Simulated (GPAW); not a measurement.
# GaAs (F-43m) in GPAW: notebook

Aim: see how the results for GaAs move with the level of theory and the settings. Levels: rSCAN, LDA, SOGGA, PBE, r2SCAN. Tasks: equation of state, one-shot levels of the hybrid HSE06, band structure, dielectric tensor, one-shot levels on a semilocal density.

All numbers are computed with GPAW 26.7.0; they aren't measurements. Logs are shortened: lines on timing, memory, paths and dates and some standing lists are left out, and cuts for length are marked. The log counts tension as positive stress, the text compression.

**Measured values to compare with.**

From “Evidence of valence band perturbations in GaAsN/GaAs(001): A combined variable-angle spectroscopic ellipsometry and modulated photoreflectance investigation”, 2008, arxiv:0805.2212, for a bulk crystal of GaAs at 300 K: band gap 1.412 ± 0.01 eV (direct); band gap 1.418 ± 0.005 eV (direct).

A printed reference work, textbook reports, for a bulk crystal of GaAs at 300 K: high-frequency dielectric constant 10.89.

The runs below are set against these values where they give the same quantity.

### 1 The structure

It takes space group F-43m (No. 216, cubic). The conventional cell has a = 5.654 Å, b = 5.654 Å, c = 5.654 Å, α = 90.00°, β = 90.00°, γ = 90.00°. Around As (site symmetry -43m) lie 4 Ga at 2.45 Å. Ga (site symmetry -43m) has 4 As at 2.45 Å as nearest neighbours.

### 2 Equation of state, rSCAN

Contents of run.py:

```python
from ase.eos import EquationOfState
from ase.io import Trajectory, read
from ase.units import GPa
from gpaw import GPAW, PW

atoms = read('POSCAR')

traj = Trajectory('eos.traj', 'w')
volumes, energies = [], []
for x in [0.94, 0.96, 0.98, 1.0, 1.02, 1.04, 1.06]:
    a = atoms.copy()
    a.set_cell(atoms.cell * x**(1 / 3), scale_atoms=True)
    calc = GPAW(mode=PW(600),
                xc='MGGA_X_RSCAN+MGGA_C_RSCAN',
                kpts={'size': (8, 8, 8), 'gamma': True},
                occupations={'name': 'fermi-dirac', 'width': 0.05},
                nbands=11,
                convergence={'density': 1e-05, 'energy': 1e-05},
                maxiter=150,
                txt=f'eos-{x:.2f}.txt')
    a.calc = calc
    energies.append(a.get_potential_energy(force_consistent=True))
    volumes.append(a.get_volume())
    p = -a.get_stress()[:3].mean() / GPa
    calc.write(f'eos-{x:.2f}.gpw')
    traj.write(a)
    print(f'{x:.2f} {volumes[-1]:10.4f} A^3 {energies[-1]:14.6f} eV {p:9.3f} GPa', flush=True)

v0, e0, B = EquationOfState(volumes, energies, eos='birchmurnaghan').fit()
print(f'V0 = {v0:.4f} A^3, E0 = {e0:.6f} eV, B0 = {B / GPa:.2f} GPa')
```

Contents of POSCAR:

```
GaAs
1.0
    0.0000000000      2.8268500000      2.8268500000
    2.8268500000      0.0000000000      2.8268500000
    2.8268500000      2.8268500000      0.0000000000
As Ga
1 1
Direct
    0.7500000000      0.7500000000      0.7500000000
    0.0000000000      0.0000000000      0.0000000000
```

Potentials or basis: GPAW PAW data sets (gpaw-data 1.2.1), pw.

Started as:

```
$ OMP_NUM_THREADS=1 python run.py
```

The log of the run:

```text
__  _  _
 | _ |_)|_||  |
 |__||  | ||/\| - 26.7.0

Input parameters:
  mode=PW(ecut=600.0),
  convergence={'density': 1e-05, 'energy': 1e-05},
  kpts=MonkhorstPack(size=(8, 8, 8), gamma=True),
  maxiter=150,
  nbands=11,
  occupations=Occupations(name='fermi-dirac', width=0.05),
  xc=XC(name='MGGA_X_RSCAN+MGGA_C_RSCAN')

Diagonalizing LCAO Hamiltonian
Converting LCAO to pw mode

                    As

       Ga

Atoms  # Å, Bohr magnetons
|   | symbol |        x |        y |        z |    initial magnetic moments |
|---|--------|----------|----------|----------|-----------------------------|
| 0 |     As | 4.153714 | 4.153714 | 4.153714 | ( 0.0000,  0.0000,  0.0000) |
| 1 |     Ga | 0.000000 | 0.000000 | 0.000000 | ( 0.0000,  0.0000,  0.0000) |

Unit cell  # Å
| periodic |        x |        y |        z |  lengths |    angles |
|----------|----------|----------|----------|----------|-----------|
|      yes | 0.000000 | 2.769143 | 2.769143 | 3.916160 | 60.000000 |
|      yes | 2.769143 | 0.000000 | 2.769143 | 3.916160 | 60.000000 |
|      yes | 2.769143 | 2.769143 | 0.000000 | 3.916160 | 60.000000 |

Number of symmetries: 24
Symmetry operations  # r_c * U_cc + t_c -> r_c
|    | kind |            matrix            |
|----|------|------------------------------|
|  0 |  E   |  1, 0, 0,  0, 1, 0,  0, 0, 1 |
|  1 |  σ   |  1, 0, 0,  0, 0, 1,  0, 1, 0 |
|  2 |  σ   |  1, 0,-1,  0, 1,-1,  0, 0,-1 |
|  3 |  C3  |  1, 0,-1,  0, 0,-1,  0, 1,-1 |
|  4 |  C3  |  1,-1, 0,  0,-1, 1,  0,-1, 0 |
|  5 |  σ   |  1,-1, 0,  0,-1, 0,  0,-1, 1 |
|  6 |  σ   |  0, 1, 0,  1, 0, 0,  0, 0, 1 |
|  7 |  C3  |  0, 1, 0,  0, 0, 1,  1, 0, 0 |
|  8 |  C2  |  0, 1,-1,  1, 0,-1,  0, 0,-1 |
|  9 |  S4  |  0, 1,-1,  0, 0,-1,  1, 0,-1 |
| 10 |  C3  |  0, 0, 1,  1, 0, 0,  0, 1, 0 |
| 11 |  σ   |  0, 0, 1,  0, 1, 0,  1, 0, 0 |
| 12 |  S4  |  0, 0,-1,  1, 0,-1,  0, 1,-1 |
| 13 |  C3  |  0, 0,-1,  0, 1,-1,  1, 0,-1 |
| 14 |  S4  |  0,-1, 1,  1,-1, 0,  0,-1, 0 |
| 15 |  C2  |  0,-1, 1,  0,-1, 0,  1,-1, 0 |
| 16 |  C3  |  0,-1, 0,  1,-1, 0,  0,-1, 1 |
| 17 |  S4  |  0,-1, 0,  0,-1, 1,  1,-1, 0 |
| 18 |  S4  | -1, 1, 0, -1, 0, 1, -1, 0, 0 |
| 19 |  C3  | -1, 1, 0, -1, 0, 0, -1, 0, 1 |
| 20 |  C3  | -1, 0, 1, -1, 1, 0, -1, 0, 0 |
| 21 |  S4  | -1, 0, 1, -1, 0, 0, -1, 1, 0 |
| 22 |  σ   | -1, 0, 0, -1, 1, 0, -1, 0, 1 |
| 23 |  C2  | -1, 0, 0, -1, 0, 1, -1, 1, 0 |

BZ-sampling:
  Number of BZ points: 512
  Number of IBZ points: 29

  Monkhorst-Pack size: [8, 8, 8]
  Monkhorst-Pack shift: [0.0625, 0.0625, 0.0625]

K-points  # in reciprocal-cell coordinates
|     |                                coordinates |     weight |
|-----|--------------------------------------------|------------|
|   0 | (  0.00000000,   0.00000000,   0.00000000) | 0.00195312 |
|   1 | (  0.12500000,   0.12500000,   0.00000000) | 0.01171875 |
|   2 | (  0.12500000,   0.12500000,   0.12500000) | 0.01562500 |
|   3 | (  0.25000000,   0.12500000,   0.12500000) | 0.02343750 |
|   4 | (  0.25000000,   0.25000000,   0.00000000) | 0.01171875 |
|   5 | (  0.25000000,   0.25000000,   0.12500000) | 0.04687500 |
|   6 | (  0.25000000,   0.25000000,   0.25000000) | 0.01562500 |
|   7 | (  0.37500000,   0.25000000,  -0.37500000) | 0.04687500 |
|   8 | (  0.37500000,   0.25000000,   0.12500000) | 0.04687500 |
|   9 | (  0.37500000,   0.25000000,   0.25000000) | 0.04687500 |
| ... |                                            |            |
|  28 | (  0.50000000,   0.50000000,   0.50000000) | 0.00781250 |

Plane wave coefficients: 1428
Cutoff: 600.0 eV

Spin-components: 1 (collinear spins)
Bands:           11
Projectors:      10
Spin-degeneracy: 2
Datatype:        complex128

Density:
  Valence electrons: 8.0
  Components: 1
  Grid points: [24 24 24]
  Charge: 0.0  # |e|

Potential:
  Grid points: [24 24 24]

species:
  As:
    name:    Arsenic
    Z:       33.0
    valence: 5
    core:    28
    charge:  0.0  # [|e|]
    compensation charges:
      type: gauss
      rc: 0.33  # [Å]
      lmax: 2
    cutoffs:
      filter: 1.87  # [Å]
      core: 2.96  # [Å]
    projectors
    | kind |    occ | energy [eV] | rcut [Å] |
    |------|--------|-------------|----------|
    |   4s |  2.000 |     -14.487 |    1.058 |
    |   4p |  3.000 |      -5.196 |    1.058 |
    |    s |        |      12.725 |    1.058 |
    |    p |        |      22.016 |    1.058 |
    |    d |        |       0.000 |    1.058 |

    Using partial waves for As as LCAO basis

  Ga:
    name:    Gallium
    Z:       31.0
    valence: 3
    core:    28
    charge:  0.0  # [|e|]
    compensation charges:
      type: gauss
      rc: 0.37  # [Å]
      lmax: 2
    cutoffs:
      filter: 2.06  # [Å]
      core: 4.17  # [Å]
    projectors
    | kind |    occ | energy [eV] | rcut [Å] |
    |------|--------|-------------|----------|
    |   4s |  2.000 |      -8.945 |    1.164 |
    |   4p |  1.000 |      -2.580 |    1.164 |
    |    s |        |      18.266 |    1.164 |
    |    p |        |      24.631 |    1.164 |
    |    d |        |       0.000 |    1.164 |

    Using partial waves for Ga as LCAO basis

Reference energy: -114387.645129  # eV

eigensolver:
  PPCG
  Converge bands: occupied
  niter=2

density mixing:
  MSR1-Mixer
  Pratt-step length: 0.05
  Maximum mixing coefficient: 0.75
  Old densities: 10
  SVD Regularization: 0.005
  Good broyden scale: 1.0
  Trust region scale: 1.0
  Backstep threshold: 4.0
  History deletion threshold: 6.0
  Fourier metric: weight=20.0, sigma=0.015

occupation numbers:
  Fermi-Dirac:
    width: 0.0500  # eV

poisson solver:
  ecut: 4800.0  # eV

xc functional:
  name: MGGA_X_RSCAN+MGGA_C_RSCAN with 2 nearest neighbor stencil

convergence criteria:
- Maximum integral of absolute [dens]ity change: 1e-05 electrons / valence electron
- Maximum [total energy] change in last 3 cyles: 1e-05 eV / valence electron
- Maximum integral of absolute [eigenst]ate change: 4e-08 eV^2 / valence electron
maximum number of iterations: 150

SCF iterations
|iter     | |      energy | eigst |  dens |
|---------|-|-------------|-------|-------|
|iter:   1| |  -43.350243 | -0.61 |       |
|iter:   2| |  -41.857738 | -1.98 | -0.91 |
|iter:   3| |-687945.515856 | +5.38 | -0.90 |
|iter:   4| |  -36.649965 | +2.08 | +2.19 |
|iter:   5| |  -41.826223 | +0.57 | -0.57 |
|iter:   6| |  -41.866765 | -1.30 | -1.41 |
|iter:   7| |  -41.866642 | -3.00 | -1.95 |
|iter:   8| |  -41.865691 | -3.97 | -2.12 |
|iter:   9| |  -41.865716 | -5.64 | -2.83 |
|iter:  10| |  -41.865712c| -6.46 | -3.18 |
|iter:  11| |  -41.865712c| -7.43c| -3.61 |
|iter:  12| |  -41.865712c| -8.04c| -3.90 |
|iter:  13| |  -41.865711c| -7.63c| -4.25 |
|iter:  14| |  -41.865711c| -8.21c| -4.72 |
|iter:  15| |  -41.865711c| -9.04c| -5.35c|

Converged in 15 steps
Energy contributions relative to reference atoms: (reference = -114387.645129)

Energy contributions:
  Kinetic:          35.117639
  Coulomb:         -30.420829
  Zero:             -0.001205
  External:          0.000000
  Xc:              -46.561317
  Entropy:          -0.000000
  Spinorbit:         0.000000
  ----------------------------
  Free energy:     -41.865711
  Extrapolated:    -41.865711

dipole moment: (-10.608420, -10.608420, -10.608420)  # |e|*Ang

Fermi level: 6.061
Eigenvalues  # (at kpt = [0.000, 0.000, 0.000])
| band index |      eig [eV] | occ [0-2] |
|------------|---------------|-----------|
|          0 |        -8.355 |     2.000 |
|          1 |         5.288 |     2.000 |
|          2 |         5.288 |     2.000 |
|          3 |         5.288 |     2.000 |
|          4 |         6.853 |     0.000 |
|          5 |         9.392 |     0.000 |
|          6 |         9.392 |     0.000 |
|          7 |         9.392 |     0.000 |
|          8 |        13.833 |     0.000 |
|          9 |        15.979 |     0.000 |
|         10 |        15.979 |     0.000 |

Gap: 1.565 eV
Transition (v -> c):
  (s=0, k=0, n=3, [0.00, 0.00, 0.00]) -> (s=0, k=0, n=4, [0.00, 0.00, 0.00])
No difference between direct/indirect transitions

Stress tensor  # eV/Ang^3
|         x |         y |         z |
|-----------|-----------|-----------|
| -0.042573 |  0.000000 |  0.000000 |
|  0.000000 | -0.042573 | -0.000000 |
|  0.000000 | -0.000000 | -0.042573 |

# Writing to eos-0.94.gpw (mode='')
```

It took 4.2 min on 1 thread of Arm Neoverse V2, shared host; peak memory 0.6 GiB.

Results:

| Property | Result |
| --- | --- |
| Equilibrium volume | 22.92 Å³/atom (rough: see the caveat) |
| Bulk modulus | 75 GPa (rough) |

Energy against volume, from the lowest point:
| volume (Å³/atom) | energy (meV/atom) |
| --- | --- |
| 21.234 | 33.17 |
| 21.686 | 16.97 |
| 22.138 | 6.42 |
| 22.590 | 0.95 |
| 23.041 | 0.00 |
| 23.493 | 3.09 |
| 23.945 | 9.79 |

Caveat: the PAW data sets were made with another functional, which shifts forces and pressure a little.

[end of part 1 of 3]
